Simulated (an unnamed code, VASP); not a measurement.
# CoO in two plane-wave programs, part 2 of 2

Aim: how closely do two programs agree when they are given the same cell, functional and k mesh? The cell is taken from a series of runs on this material, whose earlier steps may have relaxed, scaled, displaced or heated it; both programs get it as it stands.

VASP 6.6.1 and the unnamed code.

So far: The structure; the unnamed code: single point, PBE, DFT+U.

## 3. VASP: single point, PBE, DFT+U

Level of this step: PBE, DFT+U (Co d 3.5 eV), spin-polarised from a ferromagnetic start; plane waves and PAW (Co, O) (VASP).

The same cell, functional, mesh and smearing now go to VASP, with its own data sets.

Lines of VASP's logs that name or quote its potential files are left out.

File INCAR:

```
SYSTEM = CoO
PREC = Accurate
ENCUT = 520
EDIFF = 1E-06
NELM = 200
ISMEAR = -1
SIGMA = 0.05
LREAL = .FALSE.
ALGO = Normal
GGA = PE
NBANDS = 16
ISPIN = 2
MAGMOM = 2.6 0.23
LDAU = .TRUE.
LDAUTYPE = 2
LDAUL = 2 -1
LDAUU = 3.5 0
LDAUJ = 0 0
LDAUPRINT = 1
LASPH = .TRUE.
LMAXMIX = 4
LORBIT = 11
LWAVE = .FALSE.
LCHARG = .FALSE.
ISIF = 2
GGA_COMPAT = .FALSE.
```

File POSCAR:

```
CoO
1.0
    1.5054695445      0.8691832468      2.4399269062
   -1.5054695445      0.8691832468      2.4399269062
    0.0000000000     -1.7383664936      2.4399269062
Co O
1 1
Direct
    0.0000000000      0.0000000000      0.0000000000
    0.5000000000      0.5000000000      0.5000000000
```

File KPOINTS:

```
Automatic mesh
0
Gamma
6 6 6
0 0 0
```

Potentials, in the order of the species: Co and O (PBE family, release 64).

Launch:

```bash
mpirun -np 1 vasp_std
```

Numbers of over 12 decimals in the logs are rounded to 6 here.

The program printed:

```text
[banner, memory and clock lines left out]
running    1 mpi-ranks, on    1 nodes
 distrk:  each k-point on    1 cores,    1 groups
 distr:  one band on    1 cores,    1 groups

 POSCAR found type information on POSCAR CoO
 POSCAR found :  2 types and       2 ions
 LDA part: xc-table for (Slater+PW92), standard interpolation
 POSCAR, INCAR and KPOINTS ok, starting setup
 FFT: planning ... GRIDC
 FFT: planning ... GRID_SOFT
 FFT: planning ... GRID
 WAVECAR not read
 entering main loop
       N       E                     dE             d eps       ncg     rms          rms(c)
DAV:   1     0.748069056094E+02    0.74807E+02   -0.68236E+03  2120   0.108E+03
DAV:   2    -0.904132261648E+01   -0.83848E+02   -0.71905E+02  2344   0.230E+02
DAV:   3    -0.130345569737E+02   -0.39932E+01   -0.39578E+01  2416   0.556E+01
DAV:   4    -0.130744803724E+02   -0.39923E-01   -0.39915E-01  2616   0.534E+00
DAV:   5    -0.130754336042E+02   -0.95323E-03   -0.95322E-03  2536   0.796E-01    0.159E+01
DAV:   6    -0.116123858930E+02    0.14630E+01   -0.15380E+01  2696   0.696E+01    0.178E+01
DAV:   7    -0.111896447828E+02    0.42274E+00   -0.39632E+00  2368   0.422E+01    0.821E+00
DAV:   8    -0.112147920054E+02   -0.25147E-01   -0.29142E-01  2440   0.989E+00    0.468E+00
DAV:   9    -0.113237686310E+02   -0.10898E+00   -0.67011E-01  2848   0.896E+00    0.197E+00
DAV:  10    -0.113546798977E+02   -0.30911E-01   -0.75138E-02  2440   0.444E+00    0.104E+00
DAV:  11    -0.113871854039E+02   -0.32506E-01   -0.63475E-02  2416   0.242E+00    0.546E-01
DAV:  12    -0.114064769392E+02   -0.19292E-01   -0.29915E-02  2640   0.121E+00    0.316E-01
DAV:  13    -0.114092452987E+02   -0.27684E-02   -0.27868E-03  2704   0.674E-01    0.279E-01
DAV:  14    -0.114166226435E+02   -0.73773E-02   -0.25502E-02  2376   0.160E+00    0.140E-01
DAV:  15    -0.114172182718E+02   -0.59563E-03   -0.48811E-03  2776   0.528E-01    0.746E-02
DAV:  16    -0.114172789701E+02   -0.60698E-04   -0.18189E-04  2848   0.177E-01    0.290E-02
DAV:  17    -0.114172904581E+02   -0.11488E-04   -0.30609E-05  2592   0.989E-02    0.152E-02
DAV:  18    -0.114173000887E+02   -0.96306E-05   -0.47345E-05  2592   0.651E-02    0.528E-03
DAV:  19    -0.114173004150E+02   -0.32633E-06   -0.21236E-06  2200   0.199E-02
   1 F= -.11417300E+02 E0= -.11411003E+02  d E =-.125954E-01  mag=     2.9999
```

From OUTCAR (step 3):

```text
ion  position               nearest neighbor table
   1  0.000  0.000  0.000-   2 2.12   2 2.12   2 2.12   2 2.12   2 2.12   2 2.12
   2  0.500  0.500  0.500-   1 2.12   1 2.12   1 2.12   1 2.12   1 2.12   1 2.12

  LATTYP: Found a trigonal (rhomboedric) cell.
 ALAT       =     2.9958573687
 COS(alpha) =     0.4949531368

 Subroutine GETGRP returns: Found 12 space group operations
 (whereof 12 operations were pure point group operations)

The static configuration has the point symmetry D_3d.

 Found     32 irreducible k-points:

   k-points           NKPTS =     32   k-points in BZ     NKDIM =     32   number of bands    NBANDS=     16

   dimension x,y,z NGX =    24 NGY =   24 NGZ =   24
   dimension x,y,z NGXF=    48 NGYF=   48 NGZF=   48

   ENCUT  =  520.0 eV  38.22 Ry    6.18 a.u.   5.57  5.57  5.57*2*pi/ulx,y,z

   NELECT =      15.0000    total number of electrons

 k-points in reciprocal lattice and weights: Automatic mesh
   0.00000000  0.00000000  0.00000000       0.005
   0.16666667  0.00000000 -0.00000000       0.028
   0.33333333  0.00000000  0.00000000       0.028
   0.50000000 -0.00000000  0.00000000       0.014
   0.16666667  0.16666667 -0.00000000       0.028
   0.33333333  0.16666667  0.00000000       0.056
   0.50000000  0.16666667 -0.00000000       0.056
  -0.33333333  0.16666667 -0.00000000       0.056
  -0.16666667  0.16666667  0.00000000       0.028
[...]
-0.33333333  0.50000000  0.33333333       0.028
   0.50000000  0.50000000  0.50000000       0.005

atom =   1  type =  1  l = 2

 onsite density matrix

spin component  1

  0.9844 -0.0000  0.0000 -0.0208 -0.0000
 -0.0000  0.9990 -0.0000  0.0000 -0.0208
  0.0000 -0.0000  0.9673 -0.0000  0.0000
 -0.0208  0.0000 -0.0000  0.9990  0.0000
 -0.0000 -0.0208  0.0000  0.0000  0.9844

spin component  2

  0.4712  0.0000 -0.0000  0.1200 -0.0000
  0.0000  0.1685  0.0000  0.0000  0.1200
 -0.0000  0.0000  0.9589 -0.0000  0.0000
  0.1200  0.0000 -0.0000  0.1685 -0.0000
 -0.0000  0.1200  0.0000 -0.0000  0.4712

 occupancies and eigenvectors

  o =  0.1267  v =  0.0000  0.0000  0.0000  0.0000  0.0000  0.3289  0.0000 -0.0000 -0.9444 -0.0000      0.0000  0.0000  0.0000  0.0000  0.0000  0.0000  0.0000  0.0000  0.0000  0.0000
  o =  0.1267  v =  0.0000  0.0000  0.0000  0.0000  0.0000 -0.0000  0.9444  0.0000  0.0000 -0.3289      0.0000  0.0000  0.0000  0.0000  0.0000  0.0000  0.0000  0.0000  0.0000  0.0000
  o =  0.5130  v =  0.0000  0.0000  0.0000  0.0000  0.0000  0.9444  0.0000 -0.0000  0.3289  0.0000      0.0000  0.0000  0.0000  0.0000  0.0000  0.0000  0.0000  0.0000  0.0000  0.0000
  o =  0.5130  v =  0.0000  0.0000  0.0000  0.0000  0.0000  0.0000 -0.3289  0.0000  0.0000 -0.9444      0.0000  0.0000  0.0000  0.0000  0.0000  0.0000  0.0000  0.0000  0.0000  0.0000
  o =  0.9589  v =  0.0000  0.0000  0.0000  0.0000  0.0000 -0.0000  0.0000  1.0000 -0.0000  0.0000      0.0000  0.0000  0.0000  0.0000  0.0000  0.0000  0.0000  0.0000  0.0000  0.0000
  o =  0.9673  v =  0.0000 -0.0000  1.0000  0.0000 -0.0000  0.0000  0.0000  0.0000  0.0000  0.0000      0.0000  0.0000  0.0000  0.0000  0.0000  0.0000  0.0000  0.0000  0.0000  0.0000
  o =  0.9696  v = -0.8153 -0.0000  0.0000 -0.5791 -0.0000  0.0000  0.0000  0.0000  0.0000  0.0000      0.0000  0.0000  0.0000  0.0000  0.0000  0.0000  0.0000  0.0000  0.0000  0.0000
  o =  0.9696  v =  0.0000  0.5791  0.0000 -0.0000  0.8153  0.0000  0.0000  0.0000  0.0000  0.0000      0.0000  0.0000  0.0000  0.0000  0.0000  0.0000  0.0000  0.0000  0.0000  0.0000
  o =  1.0138  v =  0.5791 -0.0000  0.0000 -0.8153 -0.0000  0.0000  0.0000  0.0000  0.0000  0.0000      0.0000  0.0000  0.0000  0.0000  0.0000  0.0000  0.0000  0.0000  0.0000  0.0000
  o =  1.0138  v =  0.0000 -0.8153  0.0000 -0.0000  0.5791  0.0000  0.0000  0.0000  0.0000  0.0000      0.0000  0.0000  0.0000  0.0000  0.0000  0.0000  0.0000  0.0000  0.0000  0.0000

 average (electrostatic) potential at core
       1 -81.1197       2 -67.6890

 E-fermi :   7.8620

 spin component 1
 k-point     1 :       0.0000    0.0000    0.0000
  band No.  band energies     occupation
    ...
      5       3.0329      1.00000
      6       3.7243      1.00000
      7       5.0716      1.00000
      8       5.0716      1.00000
      9       5.1500      1.00000
     10       9.1389      0.00000
     11      24.9544      0.00000
     12      25.1023      0.00000
     13      25.1023      0.00000
     14      25.5162      0.00000
    ...

 k-point     2 :       0.1667    0.0000   -0.0000
  band No.  band energies     occupation
    ...
      5       3.1919      1.00000
      6       3.7272      1.00000
      7       4.4305      1.00000
      8       5.8534      1.00000
      9       5.9315      1.00000
     10      10.7267      0.00000
     11      21.0112      0.00000
     12      24.4580      0.00000
     13      24.7249      0.00000
     14      27.3153      0.00000
    ...

 k-point     3 :       0.3333    0.0000    0.0000
  band No.  band energies     occupation
    ...
      5       3.5228      1.00000
      6       4.0047      1.00000
      7       4.5554      1.00000
      8       6.9047      1.00000
      9       6.9695      1.00000
     10      12.6916      0.00000
     11      18.1726      0.00000
     12      22.4109      0.00000
     13      22.5966      0.00000
     14      27.5899      0.00000
    ...

 k-point     4 :       0.5000   -0.0000    0.0000
  band No.  band energies     occupation
    ...
      5       3.6947      1.00000
      6       4.1884      1.00000
      7       4.7630      1.00000
      8       7.3394      0.99997
      9       7.3940      0.99991
     10      13.1671      0.00000
     11      17.4713      0.00000
     12      21.4760      0.00000
     13      21.6501      0.00000
     14      27.9171      0.00000
    ...

 k-point     5 :       0.1667    0.1667   -0.0000
  band No.  band energies     occupation
    ...
      5       2.9540      1.00000
      6       3.4706      1.00000
      7       5.1888      1.00000
      8       5.1924      1.00000
      9       5.3549      1.00000
     10      11.3600      0.00000
     11      21.4214      0.00000
     12      23.5082      0.00000
     13      23.9576      0.00000
     14      24.1859      0.00000
    ...

 k-point     6 :       0.3333    0.1667    0.0000
  band No.  band energies     occupation
    ...
      5       3.2419      1.00000
      6       3.9203      1.00000
      7       4.5219      1.00000
      8       5.8748      1.00000
      9       6.2409      1.00000
     10      13.2023      0.00000
     11      18.9371      0.00000
     12      20.7551      0.00000
     13      23.2605      0.00000
     14      25.4096      0.00000
    ...

  Total        0.2769101      0.2769101      0.0993057      0.0000000      0.0000000     -0.0000000
  in kB       23.1599731     23.1599731      8.3056467      0.0000000      0.0000000     -0.0000000
  external PRESSURE =      18.2085310 kB  Pullay stress =       0.0000000 kB

  energy-cutoff  :      520.00
  volume of cell :       19.16
      direct lattice vectors                 reciprocal lattice vectors
     1.505469544  0.869183247  2.439926906     0.332122295  0.191750896  0.136616114
    -1.505469544  0.869183247  2.439926906    -0.332122295  0.191750896  0.136616114
     0.000000000 -1.738366494  2.439926906     0.000000000 -0.383501793  0.136616114

 POSITION                                       TOTAL-FORCE (eV/Angst)
 -----------------------------------------------------------------------------------
      0.00000      0.00000      0.00000         0.000000      0.000000      0.000000
      0.00000      0.00000      3.65989         0.000000      0.000000     -0.000000
 -----------------------------------------------------------------------------------
    total drift:                               -0.000000      0.000000     -0.000000

  FREE ENERGIE OF THE ION-ELECTRON SYSTEM (eV)
  ---------------------------------------------------
  free  energy   TOTEN  =       -11.4173004150 eV

  energy  without entropy=      -11.4047050096  energy(sigma->0) =      -11.41100271

 total charge
# of ion       s       p       d       tot
------------------------------------------
    1        0.301   0.370   7.148   7.818
    2        1.553   3.454   0.000   5.007
--------------------------------------------------
tot          1.853   3.824   7.148  12.825

 magnetization (x)
# of ion       s       p       d       tot
------------------------------------------
    1        0.021   0.017   2.694   2.732
    2        0.023   0.227   0.000   0.249
--------------------------------------------------
tot          0.044   0.244   2.694   2.982

[... 6 further parts left out ...]
```

The cell holds one magnetic atom, so no antiferromagnetic order fits into it.

## 4. Side by side

Known differences besides the potentials themselves: VASP starts from the moments at which the unnamed code ended; U acts on the PAW sphere in VASP and on atomic orbitals in the unnamed code, so only states and trends compare; the data sets hold 23 valence electrons in the unnamed code (on its PAW soft_1 files) and 15 in VASP; the cutoff is 420 eV in the unnamed code and 520 eV in VASP; site moments are counted in spheres of each program's own size. Total energies have different zeros and are not compared.

Both answers:

| quantity | unnamed code | VASP | difference |
| --- | --- | --- | --- |
| total moment (μB) | 3.00 | 3.00 | 0.00 |
| moment on Co1 (μB) | 2.60 | 2.73 | -0.13 |
| moment on O2 (μB) | 0.23 | 0.25 | -0.02 |

## 5. Summary of results

```json
{
  "difference in total moment (single point, PBE, DFT+U)": "1.0e-4 μB"
}
```

What this shows: The difference in total moment is 1.0e-4 μB (single point, PBE, DFT+U). The data sets hold unlike numbers of valence electrons (23 in the unnamed code and 15 in VASP), so part of the differences may come from the potentials. How closely two codes agree says nothing of how well the functional describes the real material.

[Lines on the potential files, build, host, timing and source positions are cut from VASP's logs without a mark.]

[Logs are printed without paths, hosts, clocks, repeated set-up lines and the standing remarks that a program may print on its own settings, such as how far it seeks lower states.]

[Hosts, paths, dates, database ids (printed as entryN), source tags and the programs' standing remarks are cut or masked in the printed files.]

[VASP runs that did not converge can be left out without a line of their own.]
